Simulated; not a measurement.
A 5-atom cell of Be3N2 (R3m) from a materials database, relaxed with r2SCAN, was run under altered settings. All numbers are computed, without spin polarisation but where a row says otherwise.

```xyz
5
Lattice="1.4174 0.8183 4.8621 -1.4174 0.8183 4.8621 0.0000 -1.6367 4.8621" Properties=species:S:1:pos:R:3 pbc="T T T"
Be    0.0000    0.0000   12.5325
Be    0.0000    0.0000    4.6326
Be    0.0000    0.0000    1.2959
N     0.0000    0.0000    2.9776
N     0.0000    0.0000   10.3319
```

The base run's other keys:
```yaml
kpoints:
  mp_grid: { grid: [6, 6, 6] }
hamiltonian:
  xc: hse06
scf:
  occupations: { method: fixed }
  n_extra_bands: 5
```

It takes 12 iterations with 671 plane waves at 420 eV and 32 k points, and leaves a mean stress of -2.01 GPa. The gap over this mesh is 4.024 eV. It ran on 4 threads of Intel(R) Xeon(R) Processor @ 2.50GHz (Skylake/Cascade Lake) (shared host).

Outcomes, with energy and stress as changes against the base:
```csv
setting,outcome,ΔF (meV/atom),Δ mean stress (GPa),gap on the mesh (eV),iterations,wall time
"PBE hybrid, exx coeff 0.05, omega 0.5 1/Å",converged,–,+4.2,2.916,10,36 s
"PBE hybrid, exx coeff 1.5, omega 0.1 1/Å",refused,–,–,–,–,0.06 s
scf.occupations: methfessel_paxton 0.05,converged,0.0,0.0,4.024,11,33 s
```
A dash marks a value that wasn't obtained or can't be compared. Stress is positive in compression. The base took 37 s.

- PBE hybrid, exx coeff 0.05, omega 0.5 1/Å. That is 5 % exact exchange, screened with ω = 0.5 1/Å, against HSE06's 25 % screened at 0.208 1/Å. The mean stress moves by +4.2 GPa and the gap on the mesh by -1.108 eV (to 2.916). Totals of different functionals aren't comparable.
- PBE hybrid, exx coeff 1.5, omega 0.1 1/Å. It is rejected at once. Error: invalid value for `hamiltonian.xc.exx.coeff`: must be finite and in (0, 1]; got 1.5

Within 1 meV an atom, 0.1 GPa and 0.005 eV of the base stay: scf.occupations: methfessel_paxton 0.05.

The program warns that its thresholds are loose for a hybrid's stress.
